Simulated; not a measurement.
Method: DFT PBE, scalar-relativistic, plane waves, PAW. All cells share a 420 eV cutoff and Γ-centred k meshes spaced at most about 0.3 Å⁻¹ (2π included). No spin polarisation.

Temperature and zero-point effects are left out.

Two forms of MgO were relaxed alike.

A.

Space group P6_3mc (No. 186). a = 3.315 Å, b = 3.315 Å, c = 5.118 Å, α = 90.00°, β = 90.00°, γ = 120.00°
```tsv
atom	site	symmetry	x	y	z
Mg	2b	3m.	0.3333	0.6667	0.0062
O	2b	3m.	0.3333	0.6667	0.3984
```

B.

Space group F-43m (No. 216). a = 4.612 Å, b = 4.612 Å, c = 4.612 Å, α = 90.00°, β = 90.00°, γ = 90.00°
| atom | site | symmetry | x | y | z |
| --- | --- | --- | --- | --- | --- |
| Mg | 4b | -43m | 0.5000 | 0.0000 | 0.0000 |
| O | 4c | -43m | 0.2500 | 0.2500 | 0.2500 |

Question: Which form is favoured at zero pressure, and by what margin per atom?

Answer: A is lower, by 33 meV/atom. A has the wurtzite type, space group P6_3mc (No. 186), 12.2 Å³/atom and a gap of 3.41 eV on its mesh; B has the zinc blende type, space group F-43m (No. 216), 12.3 Å³/atom and a gap of 3.48 eV. Counting O atoms around Mg (those within 1.25 times the shortest such distance or 1.15 times the sum of covalent radii), A and B both have Mg 4. Origin: A, reached from a Materials Project cell, among other starts; B, invented. Shaken at random and relaxed again, B came back. The lowest form computed isn't among them: it has the rock salt type, space group Fm-3m (No. 225), 9.6 Å³/atom, is reached from a Materials Project cell and lies 68 meV/atom below the best shown. Checks on B: no imaginary mode on a 4×4×4 q mesh.

Kohn–Sham gaps at this level usually fall short of measured ones. Some candidate types were left out of the draw beforehand, so a known form may be missing.
